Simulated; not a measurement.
Input of a run:

The input input.yaml:

```yaml
crystal:
  lattice:
    - [3.798949, 0.0, 0.0]
    - [0.0, 1.806697, 2.139481]
    - [0.0, -1.806697, 2.139481]
  atoms:
    - { symbol: Ti, position: [0.0, 0.044836, 0.044836] }
    - { symbol: Si, position: [0.5, 0.556664, 0.556664] }
hamiltonian:
  xc: { exchange: r2scan, correlation: r2scan, exx: { coeff: 0.35 } }
  pseudopotentials: { kind: paw }
kpoints:
  mp_grid: { grid: [4, 6, 6] }
scf:
  occupations: { method: fermi_dirac, width: 0.05 }
output:
  forces: true
  stress: true
  eigenvalues: true
  write_density: true
  write_potential: true
  elf: true
  volumetric_format: npy
```

Potentials or basis: built-in PAW.

Run with:

```bash
$ dft run input.yaml --threads 2 --pin off --max-ram 5632MiB --backend cpu --events-out ev --progress --plain --runs-dir out
```

(1) Estimate the largest force.

(2) What does it give for the pressure?

## Answers

(1) 0.033 eV/Å.

(2) -4.4 GPa.

Caveat: the k mesh is coarse (spacing up to 0.41 Å⁻¹), so the values aren't converged, least of all with exact exchange; the PAW data sets come from PBE, with cores solved anew for the run's functional, which leaves a small shift of forces and pressure; the thresholds are loose for stress.

A run of the calculation behind this (2 atoms in its input) took 20 s (wall time) on 2 threads of AMD EPYC 9R45 (Zen 5), with a peak memory of 1.2 GiB. The host was shared with other jobs. The program was a development build.
